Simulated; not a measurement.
How far is PAW off for SnSb?

```xyz
2
Lattice="2.1534 1.2433 3.5737 -2.1534 1.2433 3.5737 0.0000 -2.4865 3.5737" Properties=species:S:1:pos:R:3 pbc="T T T"
Sn    0.0000    0.0000    0.0000
Sb    0.0000    0.0000    5.3606
```

Atoms are numbered in the order listed.

The cell is COD entry 9013158, as deposited and not checked against the literature; nothing was relaxed. It is an old determination, and later ones may differ.

No spin–orbit coupling, which matters for the heavy atoms here.

Methods: DFT, PBEsol, PAW with the program's default frozen-core files, scalar-relativistic; DFT, PBEsol, all-electron LAPW, scalar-relativistic.

For PAW: a Γ-centred 12×12×12 k mesh, Fermi–Dirac smearing of 0.05 eV, cutoff 420 eV, no spin polarisation; the PAW files were made with PBE, and the program remakes their frozen cores for this functional. LAPW targets a basis error of 0.5 meV/atom. The runs share mesh, smearing and spin set-up. Plane-wave (PAW) pressures include the program's estimate of the Pulay term.

Stress and pressure are positive in compression.

Levels count from the Fermi level.

| quantity | PAW | LAPW |
| --- | --- | --- |
| pressure (GPa) | -1.05 | -1.03 |
| stress xx (GPa) | -0.92 | -0.91 |
| stress zz (GPa) | -1.30 | -1.29 |
| highest filled level at H2 (eV) | -4.294 | -4.294 |
| lowest empty level at H2 (eV) | 0.971 | 0.971 |
| highest filled level at Γ (eV) | -0.732 | -0.733 |
| lowest empty level at Γ (eV) | 4.528 | 4.527 |

Cost: of two timed runs behind this (inputs of 2 atoms), the shorter took 17 s of wall time and the longer 69 s, on one thread of Arm Neoverse V1. Launch command: `dft run input.yaml --threads 1 --pin off --max-ram 2048MiB --backend cpu --events-out ev --progress --plain --runs-dir out`. The hosts were shared, and the program was a development build.
